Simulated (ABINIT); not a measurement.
# Sn2Ir (Fm-3m) in ABINIT: single point with LDA

Aim: the single point of Sn2Ir with LDA.

Program: ABINIT 10.8.3 (patched build). These are calculated values, not measurements. Logs are shortened: lines on timing, memory, paths and dates and some standing lists are left out, and cuts for length are marked. The log counts tension as positive stress, the text compression.

## Step 1: The structure

The structure is cubic, space group Fm-3m (No. 225). The conventional cell has a = 6.338 Å, b = 6.338 Å, c = 6.338 Å, α = 90.00°, β = 90.00°, γ = 90.00°. Ir (site symmetry m-3m) is surrounded by 8 Sn at 2.74 Å. Sn (site symmetry -43m) is surrounded by 4 Ir at 2.74 Å.

## Step 2: Single point, LDA

run.abi

```
# Pseudopotentials
pp_dirpath "./"
pseudos "Ir.upf, Sn.upf"

# Structure
acell 3*1.0 Angstrom
rprim
     0.0000000000     3.1690000000     3.1690000000
     3.1690000000     0.0000000000     3.1690000000
     3.1690000000     3.1690000000     0.0000000000
ntypat 2
znucl 77 50
natom 3
typat 1 2 2
xred
     0.0000000000     0.0000000000     0.0000000000
     0.7500000000     0.7500000000     0.7500000000
     0.2500000000     0.2500000000     0.2500000000

# Plane-wave basis
ecut 35.0

# k points
kptopt 1
ngkpt 5 5 5
nshiftk 1
shiftk 0.0 0.0 0.0

# Exchange and correlation
ixc 7

# Bands and occupations
nband 27
occopt 3
tsmear 0.05 eV

# SCF cycle
nstep 100
tolvrs 1.0e-10

# Output
iomode 3
prtwf 0
prtden 0
prteig 0
prtebands 0
```

Potentials or basis: PseudoDojo NC SR LDA v0.4.1 standard.

Started as:

```sh
$ mpirun --bind-to none -np 4 abinit run.abi > log 2>&1
```

run.abo:

```text
.Version 10.8.3 of ABINIT
 Symmetries : space group Fm -3 m (#225); Bravais cF (face-center cubic)
================================================================================
 Values of the parameters that define the memory need of the present run
     intxc =       0    ionmov =       0      iscf =       7    lmnmax =       8
     lnmax =       8     mgfft =      48  mpssoang =       4    mqgrid =    3001
     natom =       3  nloc_mem =       1    nspden =       1   nspinor =       1
    nsppol =       1      nsym =      48    n1xccc =    2501    ntypat =       2
    occopt =       3   xclevel =       1
       mpw =        4265          nfft =      110592          nkpt =          10
================================================================================
================================================================================

--------------------------------------------------------------------------------
------------- Echo of variables that govern the present computation ------------
--------------------------------------------------------------------------------
 -outvars: echo values of preprocessed input variables --------
            acell      1.8897261259E+00  1.8897261259E+00  1.8897261259E+00 Bohr
              amu      1.92220000E+02  1.18710000E+02
             ecut      3.50000000E+01 Hartree
              ixc           7
         kptrlatt        5    0    0      0    5    0      0    0    5
          kptrlen      4.23453872E+01
            natom           3
            nband          27
            ngfft          48      48      48
             nkpt          10
            nstep         100
             nsym          48
           ntypat           2
           occopt           3
           prtden           0
        prtebands           0
           prteig           0
            prtwf           0
            rprim      0.0000000000E+00  3.1690000000E+00  3.1690000000E+00
                       3.1690000000E+00  0.0000000000E+00  3.1690000000E+00
                       3.1690000000E+00  3.1690000000E+00  0.0000000000E+00
          spgroup         225
           tolvrs      1.00000000E-10
           tsmear      1.83746611E-03 Hartree
            typat      1  2  2
           xangst      0.0000000000E+00  0.0000000000E+00  0.0000000000E+00
                       4.7535000000E+00  4.7535000000E+00  4.7535000000E+00
                       1.5845000000E+00  1.5845000000E+00  1.5845000000E+00
            xcart      0.0000000000E+00  0.0000000000E+00  0.0000000000E+00
                       8.9828131395E+00  8.9828131395E+00  8.9828131395E+00
                       2.9942710465E+00  2.9942710465E+00  2.9942710465E+00
             xred      0.0000000000E+00  0.0000000000E+00  0.0000000000E+00
                       7.5000000000E-01  7.5000000000E-01  7.5000000000E-01
                       2.5000000000E-01  2.5000000000E-01  2.5000000000E-01
            znucl       77.00000   50.00000

================================================================================

 chkinp: Checking input parameters for consistency.

================================================================================
== DATASET  1 ==================================================================

--- !DatasetInfo
iteration_state: {dtset: 1, }
dimensions: {natom: 3, nkpt: 10, mband: 27, nsppol: 1, nspinor: 1, nspden: 1, mpw: 4265, }
cutoff_energies: {ecut:  35.0, pawecutdg:  -1.0, }
electrons: {nelect:   4.50000000E+01, charge:   0.00000000E+00, occopt:   3.00000000E+00, tsmear:   1.83746611E-03, }
meta: {optdriver: 0, ionmov: 0, optcell: 0, iscf: 7, paral_kgb: 0, }
...

 Exchange-correlation functional for the present dataset will be:
  LDA: Perdew-Wang 92 LSD fit to Ceperley-Alder data - ixc=7
  J.P.Perdew and Y.Wang, PRB 45, 13244 (1992)

 Real(R)+Recip(G) space primitive vectors, cartesian coordinates (Bohr,Bohr^-1):
 R(1)=  0.0000000  5.9885421  5.9885421  G(1)= -0.0834928  0.0834928  0.0834928
 R(2)=  5.9885421  0.0000000  5.9885421  G(2)=  0.0834928 -0.0834928  0.0834928
 R(3)=  5.9885421  5.9885421  0.0000000  G(3)=  0.0834928  0.0834928 -0.0834928
 Unit cell volume ucvol=  4.2952982E+02 bohr^3
 Angles (23,13,12)=  6.00000000E+01  6.00000000E+01  6.00000000E+01 degrees

 getcut: wavevector=  0.0000  0.0000  0.0000  ngfft=  48  48  48
         ecut(hartree)=     35.000   => boxcut(ratio)=   2.12817

--- Pseudopotential description ------------------------------------------------
- pspini: atom type   1  psp file is ./Ir.upf
12 -1012 3 -1 1296                            pspcod,pspxc,lmax,lloc,mmax
     nproj     2     2     2     2

- pspini: atom type   2  psp file is ./Sn.upf
12 -1012 2 -1 1608                            pspcod,pspxc,lmax,lloc,mmax
     nproj     2     2     2     0

   4.16358382E+03                                ecore*ucvol(ha*bohr**3)
--------------------------------------------------------------------------------

================================================================================

--- !BeginCycle
iteration_state: {dtset: 1, }
solver: {iscf: 7, nstep: 100, nline: 4, wfoptalg: 0, }
tolerances: {tolvrs: 1.00E-10, }
...

     iter   Etot(hartree)      deltaE(h)  residm     vres2
 ETOT  1  -271.80451880099    -2.718E+02 2.533E-01 5.642E+02
 ETOT  2  -272.04692694291    -2.424E-01 3.820E-03 6.729E+02
 ETOT  3  -272.13766053676    -9.073E-02 3.786E-02 9.538E+01
 ETOT  4  -272.15071025998    -1.305E-02 2.273E-03 7.577E-01
 ETOT  5  -272.15083015178    -1.199E-04 1.363E-02 7.467E-02
 ETOT  6  -272.15084048150    -1.033E-05 9.176E-04 3.093E-04
 ETOT  7  -272.15084039604     8.546E-08 1.399E-03 1.045E-03
 ETOT  8  -272.15084052424    -1.282E-07 2.693E-04 2.541E-05
 ETOT  9  -272.15084052774    -3.498E-09 1.937E-04 4.404E-07
 ETOT 10  -272.15084052780    -6.480E-11 1.022E-04 2.687E-11

 At SCF step   10       vres2   =  2.69E-11 < tolvrs=  1.00E-10 =>converged.

 Cartesian components of stress tensor (hartree/bohr^3)
  sigma(1 1)=  6.13812232E-05  sigma(3 2)=  0.00000000E+00
  sigma(2 2)=  6.13812232E-05  sigma(3 1)=  0.00000000E+00
  sigma(3 3)=  6.13812232E-05  sigma(2 1)=  0.00000000E+00

--- !ResultsGS
iteration_state: {dtset: 1, }
comment   : Summary of ground state results
lattice_vectors:
- [  0.0000000,   5.9885421,   5.9885421, ]
- [  5.9885421,   0.0000000,   5.9885421, ]
- [  5.9885421,   5.9885421,   0.0000000, ]
lattice_lengths: [   8.46908,    8.46908,    8.46908, ]
lattice_angles: [ 60.000,  60.000,  60.000, ] # degrees, (23, 13, 12)
lattice_volume:   4.2952982E+02
convergence: {deltae: -6.480E-11, res2:  2.687E-11, residm:  1.022E-04, diffor: null, }
etotal    :  -2.72150841E+02
entropy   :   0.00000000E+00
fermie    :   3.20020948E-01
cartesian_stress_tensor: # hartree/bohr^3
- [  6.13812232E-05,   0.00000000E+00,   0.00000000E+00, ]
- [  0.00000000E+00,   6.13812232E-05,   0.00000000E+00, ]
- [  0.00000000E+00,   0.00000000E+00,   6.13812232E-05, ]
pressure_GPa:  -1.8059E+00
xred      :
- [  0.0000E+00,   0.0000E+00,   0.0000E+00, Ir]
- [  7.5000E-01,   7.5000E-01,   7.5000E-01, Sn]
- [  2.5000E-01,   2.5000E-01,   2.5000E-01, Sn]
cartesian_forces: # hartree/bohr
- [ -1.82956073E-31,   5.12277005E-32,   1.68319587E-31, ]
- [ -5.34231734E-31,   2.26865531E-31,   1.68319587E-31, ]
- [  7.17187807E-31,  -2.78093231E-31,  -3.36639175E-31, ]
force_length_stats: {min:   2.53828063E-31, max:   8.39654769E-31, mean:   5.65934370E-31, }
...

 Integrated electronic density in atomic spheres:
 ------------------------------------------------
 Atom  Sphere_radius  Integrated_density
    1        2.00000         13.46804962
    2        2.00000         10.54628817
    3        2.00000         10.54628817
================================================================================

 ----iterations are completed or convergence reached----

 Mean square residual over all n,k,spin=   60.425E-08; max=  10.221E-05
 reduced coordinates (array xred) for    3 atoms
       0.000000000000      0.000000000000      0.000000000000
       0.750000000000      0.750000000000      0.750000000000
       0.250000000000      0.250000000000      0.250000000000
 rms dE/dt=  2.3306E-30; max dE/dt=  4.9961E-30; dE/dt below (all hartree)
    1       0.000000000000      0.000000000000      0.000000000000
    2      -0.000000000000      0.000000000000      0.000000000000
    3       0.000000000000     -0.000000000000     -0.000000000000

 cartesian coordinates (angstrom) at end:
    1      0.00000000000000     0.00000000000000     0.00000000000000
    2      4.75350000000000     4.75350000000000     4.75350000000000
    3      1.58450000000000     1.58450000000000     1.58450000000000

 cartesian forces (hartree/bohr) at end:
    1     -0.00000000000000     0.00000000000000     0.00000000000000
    2     -0.00000000000000     0.00000000000000     0.00000000000000
    3      0.00000000000000    -0.00000000000000    -0.00000000000000
 frms,max,avg= 3.5506679E-31 7.1718781E-31   0.000E+00  0.000E+00  0.000E+00 h/b

 cartesian forces (eV/Angstrom) at end:
    1     -0.00000000000000     0.00000000000000     0.00000000000000
    2     -0.00000000000000     0.00000000000000     0.00000000000000
    3      0.00000000000000    -0.00000000000000    -0.00000000000000
 frms,max,avg= 1.8258268E-29 3.6879280E-29   0.000E+00  0.000E+00  0.000E+00 e/A
 length scales=  1.889726125908  1.889726125908  1.889726125908 bohr
              =  1.000000000000  1.000000000000  1.000000000000 angstroms
 Fermi (or HOMO) energy (hartree) =   0.32002   Average Vxc (hartree)=  -0.44421
 Eigenvalues (hartree) for nkpt=  10  k points:
 kpt#   1, nband= 27, wtk=  0.00800, kpt=  0.0000  0.0000  0.0000 (reduced coord)
  -3.04279   -1.45440   -1.45440   -1.45440   -0.46214   -0.46214   -0.45770   -0.45770
  -0.45770   -0.45178   -0.45178   -0.45178   -0.44682   -0.44682   -0.10016    0.16537
   0.16537    0.16537    0.23821    0.25003    0.25003    0.45927    0.45927    0.45927
   0.47174    0.47174    0.47176
      occupation numbers for kpt#   1
   2.00000    2.00000    2.00000    2.00000    2.00000    2.00000    2.00000    2.00000
   2.00000    2.00000    2.00000    2.00000    2.00000    2.00000    2.00000    2.00000
   2.00000    2.00000    2.00000    2.00000    2.00000    0.00000    0.00000    0.00000
   0.00000    0.00000    0.00000
 prteigrs : prtvol=0 or 1, do not print more k-points.

--- !EnergyTerms
iteration_state     : {dtset: 1, }
comment             : Components of total free energy in Hartree
kinetic             :  1.26184685414913E+02
hartree             :  5.69694755493269E+01
xc                  : -6.48451438039934E+01
Ewald energy        : -1.80048388231188E+02
psp_core            :  9.69335228768922E+00
local_psp           : -1.81386744664543E+02
non_local_psp       : -3.87176356316934E+01
internal            : -2.72150399079489E+02
'-kT*entropy'       : -4.41448315610026E-04
total_energy        : -2.72150840527804E+02
total_energy_eV     : -7.40560163877046E+03
band_energy         : -2.08352989239285E+01
...

 Cartesian components of stress tensor (hartree/bohr^3)
  sigma(1 1)=  6.13812232E-05  sigma(3 2)=  0.00000000E+00
  sigma(2 2)=  6.13812232E-05  sigma(3 1)=  0.00000000E+00
  sigma(3 3)=  6.13812232E-05  sigma(2 1)=  0.00000000E+00

-Cartesian components of stress tensor (GPa)         [Pressure= -1.8059E+00 GPa]
- sigma(1 1)=  1.80589793E+00  sigma(3 2)=  0.00000000E+00
- sigma(2 2)=  1.80589793E+00  sigma(3 1)=  0.00000000E+00
- sigma(3 3)=  1.80589793E+00  sigma(2 1)=  0.00000000E+00

== END DATASET(S) ==============================================================
================================================================================

 -outvars: echo values of variables after computation  --------
            acell      1.8897261259E+00  1.8897261259E+00  1.8897261259E+00 Bohr
           etotal     -2.7215084053E+02
            fcart     -1.8295607330E-31  5.1227700525E-32  1.6831958744E-31
                      -5.3423173404E-31  2.2686553089E-31  1.6831958744E-31
                       7.1718780734E-31 -2.7809323142E-31 -3.3663917488E-31
            rprim      0.0000000000E+00  3.1690000000E+00  3.1690000000E+00
                       3.1690000000E+00  0.0000000000E+00  3.1690000000E+00
                       3.1690000000E+00  3.1690000000E+00  0.0000000000E+00
           strten      6.1381223168E-05  6.1381223168E-05  6.1381223168E-05
                       0.0000000000E+00  0.0000000000E+00  0.0000000000E+00
           xangst      0.0000000000E+00  0.0000000000E+00  0.0000000000E+00
                       4.7535000000E+00  4.7535000000E+00  4.7535000000E+00
                       1.5845000000E+00  1.5845000000E+00  1.5845000000E+00
             xred      0.0000000000E+00  0.0000000000E+00  0.0000000000E+00
                       7.5000000000E-01  7.5000000000E-01  7.5000000000E-01
                       2.5000000000E-01  2.5000000000E-01  2.5000000000E-01
 Calculation completed.
```

Wall time 14 s (4 MPI ranks of Arm Neoverse V2, shared host); peak memory 0.32 GiB.

Results:

* Free energy: -7405.6016 eV
* Pressure: -1.8 GPa
* Band gap on the k mesh: none (metal or under the smearing width)
* Valence electrons inside the program's atomic spheres: Ir 13.47; Sn 10.55

Levels at points of the mesh, in eV from the Fermi level:
```tsv
k point	band 20	band 21	band 22	band 23	band 24	band 25
(0.00, 0.00, 0.00)	-1.90	-1.90	3.79	3.79	3.79	4.13
```
